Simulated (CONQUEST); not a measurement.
# VBrO (Pmmn) in CONQUEST: reference runs

How does VBrO come out in PBEsol? The cell is run as given and disturbed.

All numbers are computed with CONQUEST 1.3; they aren't measurements. Logs are shortened: lines on timing, memory, paths and dates and some standing lists are left out, and cuts for length are marked.

### 1 Starting point

It takes space group Pmmn (No. 59, orthorhombic). Conventional cell: a = 3.380 Å, b = 3.775 Å, c = 8.425 Å, α = 90.00°, β = 90.00°, γ = 90.00°. Br (site symmetry mm2) has 2 V at 2.53 Å as nearest neighbours. V (site symmetry mm2) has 4 O at 1.97 to 2.07 Å as nearest neighbours. O (site symmetry mm2) has 4 V at 1.97 to 2.07 Å as nearest neighbours.

### 2 Single point, PBEsol, collinear spin, ferromagnetic start

Contents of Conquest_input:

```
IO.Title VBrO
IO.Coordinates coords.dat
IO.FractionalAtomicCoords T
IO.Iprint 2
IO.Iprint_init 1
General.NumberOfSpecies 3
General.PseudopotentialType hamann
AtomMove.TypeOfRun static
AtomMove.FullStress T
Grid.GridCutoff 150
DM.SolutionMethod diagon
Diag.MPMesh T
Diag.GammaCentred T
Diag.MPMeshX 8
Diag.MPMeshY 7
Diag.MPMeshZ 3
Diag.kT 0.00183747
minE.SCTolerance 1e-6
SC.MaxIters 100
IO.AtomChargeOutput T
Spin.SpinPolarised T
Spin.FixSpin F
SC.LinearMixingFactor 0.3
SC.MaxPulay 8
IO.DumpChargeDensity T
IO.DumpESPot T
%block ChemicalSpeciesLabel
1 79.900 Br
2 50.940 V
3 16.000 O
%endblock
%block Br
Atom.SpinNeUp 3.5000
Atom.SpinNeDn 3.5000
%endblock
%block V
Atom.SpinNeUp 7.5000
Atom.SpinNeDn 5.5000
%endblock
%block O
Atom.SpinNeUp 3.0000
Atom.SpinNeDn 3.0000
%endblock
```

Contents of coords.dat:

```
    6.3872743012     0.0000000000     0.0000000000
    0.0000000000     7.1337161205     0.0000000000
    0.0000000000     0.0000000000    15.9209426000
6
  0.5000000000   0.0000000000   0.6720000000 1 T T T
  0.0000000000   0.5000000000   0.3280000000 1 T T T
  0.0000000000   0.0000000000   0.8960000000 2 T T T
  0.5000000000   0.5000000000   0.1040000000 2 T T T
  0.5000000000   0.0000000000   0.0370000000 3 T T T
  0.0000000000   0.5000000000   0.9630000000 3 T T T
```

Potentials or basis: PseudoDojo NC PBEsol, DZP, grid cutoff 150 Ha.

Launch:

```
$ OMP_NUM_THREADS=1 Conquest
```

What it wrote:

```text
Simulation cell dimensions:     6.3873 a0 x     7.1337 a0 x    15.9209 a0

      Atomic coordinates (a0)
         Atom         X         Y         Z  Species
            1    3.1936    0.0000   10.6989        1
            2    0.0000    3.5669    5.2221        1
            3    0.0000    0.0000   14.2652        2
            4    3.1936    3.5669    1.6558        2
            5    3.1936    0.0000    0.5891        3
            6    0.0000    3.5669   15.3319        3

         Monkhorst-Pack mesh:   8 x   7 x   3 gamma-centred
        This calculation includes non-local pseudopotentials,
         with a maximum core radius of      7.77591621

    Job title: VBrO
    Job to be run: static calculation

    Ground state search:
      Support functions represented with PAO basis
      1:1 PAO to SF mapping
      Spin-polarised electrons; population difference free
      Solving for the K matrix using diagonalisation
      Using Fermi-Dirac smearing

    Integration grid size:     36 x   40 x   96

    Integration grid spacing:  0.177 a0 x 0.178 a0 x 0.166 a0

    Number of species:  3
    --------------------------------------------------------
    |   #  mass (au)  Charge (e)  SF Rad (a0)  NSF  Label  |
    --------------------------------------------------------
    |   1     79.900       7.000        6.242   13  Br     |
    |   2     50.940      13.000        8.025   19  V      |
    |   3     16.000       6.000        5.172   13  O      |
    --------------------------------------------------------
          SCF tolerance:                 0.00000100
          SCF iterations:               100

    LibXC version:  6. 2. 2
    Using the GGA functional Perdew, Burke & Ernzerhof SOL
    Using the GGA functional Perdew, Burke & Ernzerhof SOL

           radial cut-off to be used is taken to be max PAO cut-off radius for this species:    5.896272

           greatest ang. mom. for making density from PAOs:  2

           radial cut-off to be used is taken to be max PAO cut-off radius for this species:    7.775916

           greatest ang. mom. for making density from PAOs:  2

           radial cut-off to be used is taken to be max PAO cut-off radius for this species:    4.856058

           greatest ang. mom. for making density from PAOs:  2
    Minimum blocs/proc is     2160. Maximum blocs/proc is     2160
    set_atom_dens: In set_atomic_density, electrons (spin=1):      28.000000000000
    set_atom_dens: In set_atomic_density, electrons (spin=2):      24.000000000000
 matrix_size & matrix_size_padH =           90          90

    Screened ion int: energy:    -163.328742172171 Ha

    new_SC_potl: Starting.  Tolerance:  0.10000E-05

    PulayMixSC: Starting Pulay mixing, A_up =  0.300 A_dn =  0.300
    PulayMixSC: Spin populations are to be relaxed.
          Harris-Foulkes Energy            :      -212.063844222123777 Ha
          GroundState Energy (E-(1/2)TS)   :      -212.064709621912840 Ha
          Free Energy (E-TS)               :      -212.065575021701932 Ha
          DFT Total Energy                 :      -211.760248832702729 Ha
          Total number of electrons        :        52.000000000002444
          Number of electrons spin up      :        28.000000000001155
          Number of electrons spin down    :        24.000000000001286
          Spin polarisation (NeUP - NeDN)  :         3.999999999999869
    PulayMixSC: Pulay iteration     1 residual:              0.63754E-02
          Harris-Foulkes Energy            :      -211.994371121592934 Ha
          GroundState Energy (E-(1/2)TS)   :      -211.995260968024070 Ha
          Free Energy (E-TS)               :      -211.996150814455234 Ha
          DFT Total Energy                 :      -211.974210479367741 Ha
          Total number of electrons        :        52.000008161959315
          Number of electrons spin up      :        27.999981999854086
          Number of electrons spin down    :        24.000026162105225
          Spin polarisation (NeUP - NeDN)  :         3.999955837748860
    PulayMixSC: Pulay iteration     2 residual:              0.32833E-02
          Harris-Foulkes Energy            :      -211.992857137291963 Ha
          GroundState Energy (E-(1/2)TS)   :      -211.993751428221429 Ha
          Free Energy (E-TS)               :      -211.994645719150896 Ha
          DFT Total Energy                 :      -211.993538420473868 Ha
          Total number of electrons        :        52.000013330406283
          Number of electrons spin up      :        27.999989978753870
          Number of electrons spin down    :        24.000023351652413
          Spin polarisation (NeUP - NeDN)  :         3.999966627101458
    PulayMixSC: Pulay iteration     3 residual:              0.23112E-02
          Harris-Foulkes Energy            :      -212.002109447741447 Ha
          GroundState Energy (E-(1/2)TS)   :      -212.002989213417493 Ha
          Free Energy (E-TS)               :      -212.003868979093539 Ha
          DFT Total Energy                 :      -211.974858774623613 Ha
          Total number of electrons        :        52.000027035809332
          Number of electrons spin up      :        28.000011748381276
          Number of electrons spin down    :        24.000015287428056
          Spin polarisation (NeUP - NeDN)  :         3.999996460953220
    PulayMixSC: Pulay iteration     4 residual:              0.80489E-03
          Harris-Foulkes Energy            :      -211.997201832133754 Ha
          GroundState Energy (E-(1/2)TS)   :      -211.998074118461318 Ha
          Free Energy (E-TS)               :      -211.998946404788910 Ha
          DFT Total Energy                 :      -211.996761917569586 Ha
          Total number of electrons        :        52.000028801088391
          Number of electrons spin up      :        28.000014217159318
          Number of electrons spin down    :        24.000014583929072
          Spin polarisation (NeUP - NeDN)  :         3.999999633230246
    PulayMixSC: Pulay iteration     5 residual:              0.26782E-03
          Harris-Foulkes Energy            :      -211.997141737447578 Ha
          GroundState Energy (E-(1/2)TS)   :      -211.998017018796048 Ha
          Free Energy (E-TS)               :      -211.998892300144547 Ha
          DFT Total Energy                 :      -211.996907708059041 Ha
          Total number of electrons        :        52.000028354186639
          Number of electrons spin up      :        28.000013421899972
          Number of electrons spin down    :        24.000014932286664
          Spin polarisation (NeUP - NeDN)  :         3.999998489613308
    PulayMixSC: Pulay iteration     6 residual:              0.17366E-03
          Harris-Foulkes Energy            :      -211.997110680891154 Ha
          GroundState Energy (E-(1/2)TS)   :      -211.997983736092010 Ha
          Free Energy (E-TS)               :      -211.998856791292837 Ha
          DFT Total Energy                 :      -211.997083281622423 Ha
          Total number of electrons        :        52.000028542278073
          Number of electrons spin up      :        28.000013436238039
          Number of electrons spin down    :        24.000015106040038
          Spin polarisation (NeUP - NeDN)  :         3.999998330198000
    PulayMixSC: Pulay iteration     7 residual:              0.55892E-04
          Harris-Foulkes Energy            :      -211.997112696128056 Ha
          GroundState Energy (E-(1/2)TS)   :      -211.997983899229865 Ha
          Free Energy (E-TS)               :      -211.998855102331646 Ha
          DFT Total Energy                 :      -211.997097143937395 Ha
          Total number of electrons        :        52.000028112517683
          Number of electrons spin up      :        28.000012941230352
          Number of electrons spin down    :        24.000015171287334
          Spin polarisation (NeUP - NeDN)  :         3.999997769943018
    PulayMixSC: Pulay iteration     8 residual:              0.24183E-04
          Harris-Foulkes Energy            :      -211.997110942232439 Ha
          GroundState Energy (E-(1/2)TS)   :      -211.997982017305048 Ha
          Free Energy (E-TS)               :      -211.998853092377630 Ha
          DFT Total Energy                 :      -211.997109083032939 Ha
          Total number of electrons        :        52.000027831526587
          Number of electrons spin up      :        28.000012636366886
          Number of electrons spin down    :        24.000015195159701
          Spin polarisation (NeUP - NeDN)  :         3.999997441207185
    PulayMixSC: Pulay iteration     9 residual:              0.11617E-04
          Harris-Foulkes Energy            :      -211.997110650520739 Ha
          GroundState Energy (E-(1/2)TS)   :      -211.997981826191221 Ha
          Free Energy (E-TS)               :      -211.998853001861704 Ha
          DFT Total Energy                 :      -211.997110183274970 Ha
          Total number of electrons        :        52.000028345153282
          Number of electrons spin up      :        28.000013158961867
          Number of electrons spin down    :        24.000015186191419
          Spin polarisation (NeUP - NeDN)  :         3.999997972770448
    PulayMixSC: Pulay iteration    10 residual:              0.52783E-05
          Harris-Foulkes Energy            :      -211.997110536972428 Ha
          GroundState Energy (E-(1/2)TS)   :      -211.997981709889785 Ha
          Free Energy (E-TS)               :      -211.998852882807171 Ha
          DFT Total Energy                 :      -211.997109185131166 Ha
          Total number of electrons        :        52.000028512879190
          Number of electrons spin up      :        28.000013328517301
          Number of electrons spin down    :        24.000015184361889
          Spin polarisation (NeUP - NeDN)  :         3.999998144155413
    PulayMixSC: Pulay iteration    11 residual:              0.10314E-04
          Harris-Foulkes Energy            :      -211.997110418769125 Ha
          GroundState Energy (E-(1/2)TS)   :      -211.997981580123081 Ha
          Free Energy (E-TS)               :      -211.998852741477037 Ha
          DFT Total Energy                 :      -211.997110395757431 Ha
          Total number of electrons        :        52.000028792597980
          Number of electrons spin up      :        28.000013613613714
          Number of electrons spin down    :        24.000015178984267
          Spin polarisation (NeUP - NeDN)  :         3.999998434629447
    PulayMixSC: Pulay iteration    12 residual:              0.16638E-05
          Harris-Foulkes Energy            :      -211.997110407537320 Ha
          GroundState Energy (E-(1/2)TS)   :      -211.997981524811621 Ha
          Free Energy (E-TS)               :      -211.998852642085893 Ha
          DFT Total Energy                 :      -211.997110407325408 Ha
          Total number of electrons        :        52.000028442789244
          Number of electrons spin up      :        28.000013267872358
          Number of electrons spin down    :        24.000015174916882
          Spin polarisation (NeUP - NeDN)  :         3.999998092955476
    PulayMixSC: Pulay iteration    13 residual:              0.56556E-06
    PulayMixSC: Reached SCF tolerance of  0.56556E-06 after     13 iterations
      | Number of electrons (u/d)=        28.000013       24.000015
      |* band energy as 2Tr[K.H] =       -46.149007870046134 Ha
      |  screened ion-ion energy =      -163.328742172170990 Ha
      |  Ha correction           =        -0.931138588939517 Ha
      |  XC correction           =        -1.588218176496344 Ha
      | GS Energy as E-(1/2)TS   =      -211.997981524811621 Ha
      | Free Energy as E-TS      =      -211.998852642085893 Ha
      |* Harris-Foulkes energy   =      -211.997110407537320 Ha
      |* DFT total energy        =      -211.997110407325408 Ha
      |  estimated accuracy      =        -0.000000000211912 Ha

    force: Forces on atoms (Ha/a0)
    force:  Atom   X              Y              Z
    force:     1  -0.0000000000  -0.0000000000   0.0046066615
    force:     2  -0.0000000000   0.0000000000  -0.0046066999
    force:     3  -0.0000000000  -0.0000000000  -0.0009049793
    force:     4  -0.0000000000  -0.0000000000   0.0009049739
    force:     5  -0.0000000000  -0.0000000000   0.0002699482
    force:     6  -0.0000000000   0.0000000000  -0.0002699598

    force: Maximum force :        0.00460670(Ha/a0) on atom         2 in z direction
    force: Force Residual:        0.00271498 Ha/a0
    force: Total stress:          0.82271591     0.00000000     0.00000000 GPa
                             0.00000000     1.50775342     0.00000000
                             0.00000000     0.00000000     2.07219501
    force: Average pressure:     -1.46755478 GPa

    force: Finished force
    get_E_and_F: Change in energy during last step of electronic optimisation:  0.11232E-07

    BIBLIOGRAPHY: Please consider citing the following references in the conquest.bib file

    CONQUEST:         Bowler2002pt, Miyazaki2004, Nakata2020
    Basis:            Bowler2019
    DM:               Bowler:2006xr
    Pseudopotentials: Hamann2013, Bowler2019
    XC references from LibXC:
```

Wall time 6.4 min (1 thread of Intel Xeon Platinum 8259CL at 2.50GHz (Skylake/Cascade Lake), shared host); peak memory 1.2 GiB.

Results:

| Property | Result |
| --- | --- |
| Free energy | -5768.7827 eV |
| Pressure | -1.5 GPa |
| Largest force | 0.237 eV/Å |
| Band gap on the k mesh | none (metal or under the smearing width) |
| Net moment | 4.00 μB per cell |
| Site moments | Br -0.06; V +2.15; O -0.09 μB |
| Mulliken charges | Br -0.12; V +1.01; O -0.89 e |

Forces in eV/Å, atoms in the order of the input:
```
Br   0.000  0.000  0.237
Br   0.000  0.000 -0.237
V    0.000  0.000 -0.047
V    0.000  0.000  0.047
O    0.000  0.000  0.014
O    0.000  0.000 -0.014
```

Caveat: Mulliken charges move with the basis; this functional lacks dispersion, which binds the layers, so the pressure and a relaxed spacing across them are unreliable; the basis of atomic orbitals isn't converged, which shifts pressures, moduli and gaps; semilocal functionals often make such compounds metallic where correlation or magnetic order opens a gap, which also shifts bond lengths. With open d or f shells a metallic result of PBEsol can be an artefact of self-interaction; +U or a hybrid may open a gap.

### 3 Single point, PBEsol, collinear spin, ferromagnetic start (atoms moved at random, drawn with an rms of 0.05 Å)

Conquest_input: that of step 2 with these lines changed.

```diff
@@ -24,4 +24,2 @@
 SC.MaxPulay 8
-IO.DumpChargeDensity T
-IO.DumpESPot T
 %block ChemicalSpeciesLabel
```

Contents of coords.dat:

```
    6.3872743012     0.0000000000     0.0000000000
    0.0000000000     7.1337161205     0.0000000000
    0.0000000000     0.0000000000    15.9209426000
6
  0.5061760000   0.9948170000   0.6739180000 1 T T T
  0.0060460000   0.5009680000   0.3226640000 1 T T T
  0.9938600000   0.0091100000   0.8982200000 2 T T T
  0.5010190000   0.5001990000   0.1017620000 2 T T T
  0.5037530000   0.9949200000   0.0355970000 3 T T T
  0.9790240000   0.4961090000   0.9636980000 3 T T T
```

Potentials or basis: PseudoDojo NC PBEsol, DZP, grid cutoff 150 Ha.

Launch:

```
$ OMP_NUM_THREADS=1 Conquest
```

Wall time 6.8 min (1 thread of Intel Xeon Platinum 8259CL at 2.50GHz (Skylake/Cascade Lake), shared host); peak memory 1.2 GiB.

The run converged. Its results:

```
Free energy            : -5768.7473 eV
Pressure               : 0.0 GPa
Largest force          : 0.714 eV/Å
Band gap on the k mesh : none (metal or under the smearing width)
Net moment             : 4.00 μB per cell
Site moments           : Br -0.06; V +2.14, +2.15; O -0.09 μB
Mulliken charges       : Br -0.12; V +1.02; O -0.90 e
```

Forces in eV/Å, atoms in the order of the input:
```
Br  -0.147  0.017  0.183
Br  -0.152  0.000  0.031
V    0.384 -0.352 -0.321
V   -0.366 -0.149  0.186
O   -0.309  0.124  0.111
O    0.617  0.307 -0.189
```

Stress tensor (GPa, compression positive):
```
 0.30 -0.02 -1.33
-0.02  0.05  0.12
-1.33  0.12 -0.34
```

Levels at points of the mesh, in eV from the Fermi level:
Spin up:
```csv
k point,band 25,band 26,band 27,band 28,band 29,band 30,band 31,band 32
"(0.00, 0.00, 0.00)",-1.33,-0.65,-0.28,-0.26,0.65,0.99,1.64,2.04
"(0.50, 0.00, 0.00)",-0.31,-0.27,-0.20,-0.15,0.31,0.43,1.61,1.66
```
Spin down:
```csv
k point,band 22,band 23,band 24,band 25,band 26,band 27
"(0.00, 0.00, 0.00)",-2.41,-2.25,-1.98,0.83,1.46,1.61
"(0.50, 0.00, 0.00)",-3.65,-1.90,-1.82,1.60,1.77,1.94
```

Caveat: Mulliken charges move with the basis; the basis of atomic orbitals isn't converged, which shifts pressures, moduli and gaps; semilocal functionals often make such compounds metallic where correlation or magnetic order opens a gap, which also shifts bond lengths.
